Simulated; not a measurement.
Set up this calculation, as the native input.

```yaml
Task: single point
Functional: PBEsol
Potentials_or_basis: built-in PAW
Cutoff: "420 eV (not typed: the program's choice for these potentials)"
k_mesh: 6 × 6 × 6
Occupations: fermi-dirac, width 0.05 eV
Spin: no spin polarisation
```

Crystal: ZrPbO3.

```
Pb Zr O
1.0
     4.20893    0.00000    0.00000
     0.00000    4.20893    0.00000
     0.00000    0.00000    4.20893
Pb Zr O
1 1 3
Direct
  0.50000 0.50000 0.50000
  0.00000 0.00000 0.00000
  0.00000 0.50000 0.00000
  0.00000 0.00000 0.50000
  0.50000 0.00000 0.00000
```

The cell is a database's computed one.

These files were run (other wordings do the same):

input.yaml

```yaml
crystal:
  lattice:
    - [4.208933, 0.0, 0.0]
    - [0.0, 4.208933, 0.0]
    - [0.0, 0.0, 4.208933]
  atoms:
    - { symbol: Pb, position: [0.5, 0.5, 0.5] }
    - { symbol: Zr, position: [0.0, 0.0, 0.0] }
    - { symbol: O, position: [0.0, 0.5, 0.0] }
    - { symbol: O, position: [0.0, 0.0, 0.5] }
    - { symbol: O, position: [0.5, 0.0, 0.0] }
hamiltonian:
  xc: pbesol
  pseudopotentials: { kind: paw }
kpoints:
  mp_grid: { grid: [6, 6, 6] }
scf:
  occupations: { method: fermi_dirac, width: 0.05 }
output:
  forces: true
  stress: true
  eigenvalues: true
```

Potentials or basis: built-in PAW.

The run is started by

```console
$ dft run input.yaml --threads 2 --pin off --max-ram 5632MiB --backend cpu --events-out ev --progress --plain --runs-dir out
```

It gave:

```yaml
Pressure: -7.4 GPa
Band_gap_on_the_k_mesh: 2.19 eV, indirect (least direct gap 2.34 eV)
```

Caveat: the pressure holds a Pulay correction of +0.5 GPa for the finite cutoff; spin-orbit coupling is left out, which as a rule narrows the gap of such compounds by several tenths of an eV; the PAW data sets come from PBE, with cores solved anew for the run's functional, which leaves a small shift of forces and pressure.

Wall time 1.3 s on 2 threads of Arm Neoverse V2, with other jobs on the host, peak memory 0.36 GiB.
